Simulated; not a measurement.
## How much do the gradients of YbH2 depend on the method?

Cell: a COD entry, its atoms then relaxed with PBE in this cell.

Space group Pnma (No. 62); a = 5.8710, b = 3.5610, c = 6.7630 Å.

| site | Wyckoff | site symmetry | x | y | z |
| --- | --- | --- | --- | --- | --- |
| Yb | 4c | .m. | 0.7417 | 0.7500 | 0.1110 |
| H5 | 4c | .m. | 0.8578 | 0.7500 | 0.4287 |
| H9 | 4c | .m. | 0.9714 | 0.7500 | 0.8223 |

One atom of each set is listed.

First run. Level of theory: DFT, PBE, plane waves and PAW, scalar-relativistic, 420 eV cutoff, Γ-centred 6×9×5 k-points, Fermi–Dirac smearing 0.05 eV.

```tsv
site	V_zz (10²¹ V/m²)	η
Yb	-5.92	0.72
H5	0.10	0.83
H9	-0.044	0.61
```

Second run. The same atoms and settings, except that the gradients are read without the response of the frozen cores to their surroundings (frozen_core: stored), which the first run includes.

Problem. What does the second run give?

Solution. 

```json
{"site": "Yb", "V_zz": "-5.65", "η": "0.67", "change of V_zz": "+0.27"}
{"site": "H5", "V_zz": "0.10", "η": "0.83", "change of V_zz": "0.00"}
{"site": "H9", "V_zz": "-0.044", "η": "0.61", "change of V_zz": "0.00"}
```

The largest change of V_zz is on Yb, from -5.92 to -5.65. In per cent, |V_zz| changes by -5 on Yb (all sites that start above 0.5).

Without spin–orbit coupling the gradients at and beside Yb can be off by some per cent, at some sites by more. With a gap of 0.4 eV under a smearing of 0.05 eV the band edges are partly filled, so small gradients can hang on the smearing and the k-mesh.

Run times: of two timed runs behind this (inputs of 12 atoms), the shorter needed 23 s of wall time and the longer 3.1 min, on one thread of Intel Xeon Platinum 8488C (Sapphire Rapids). Launch command: `dft run input.yaml --threads 1 --pin off --max-ram 3072MiB --backend cpu --events-out ev --progress --plain --runs-dir out`. The hosts were shared, so the times are rough. The program was a development build.
